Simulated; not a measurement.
**Zr2Ni: pressure against volume**

Zr2Ni, I4/mcm, a = 6.500 Å, c = 5.240 Å. The structure is a COD entry; whether it is the stable form wasn't checked. The program: PBE, PAW, 420 eV, Γ-centred 10×10×10 mesh on 6 atoms, Gaussian smearing 0.10 eV; no spin polarisation. Shape and atoms are relaxed at each volume; pressure is positive in compression.

```tsv
V (Å³/atom)	P (GPa)
16.237	19.39
16.790	13.43
17.344	8.28
17.897	3.84
18.451	-0.01
19.004	-3.33
19.558	-6.16
20.296	?
```

Take V0 = 18.451 Å³/atom, count pressures from its P0 = -0.01 GPa, fit the third-order Birch–Murnaghan form to the other rows, and predict the missing pressure.

With the Eulerian strain f = ½[(V0/V)^(2/3) − 1] and y = (P − P0)/[3f(1 + 2f)^(5/2)], the form is the line y = B0 + 1.5 B0 (B0′ − 4) f. Rows (f, y): 0.04448, 117.5; 0.03245, 118.0; 0.02106, 118.4; 0.01027, 118.8; -0.00975, 119.2; -0.01905, 118.6. Means f = 0.01324, y = 118.42; Σ(Δf)² = 0.002986, ΣΔfΔy = -0.06184; the slope is their ratio. y = 118.7 − 20.71 f GPa, so B0 = 118.7 GPa and B0′ = 4 + 2 × (-20.71)/(3 × 118.7) = 3.88. At V = 20.296, f = -0.03078, y = 119.34 and P = -9.41 GPa. The run gave -9.36 GPa, so the fit is 0.05 GPa too low, a small miss on the scale of the series. The form still works here, 22 % of the fitted range beyond its end.

Wall-clock times with 6 atoms in the input, where recorded: PBE fixed-volume relaxation (7 runs), 72 s to 2.1 min each; PBE cell relaxation, 1.9 min. They ran on one thread (processor not recorded). The times give a sense of scale, and aren't a controlled comparison. The program was a development build.
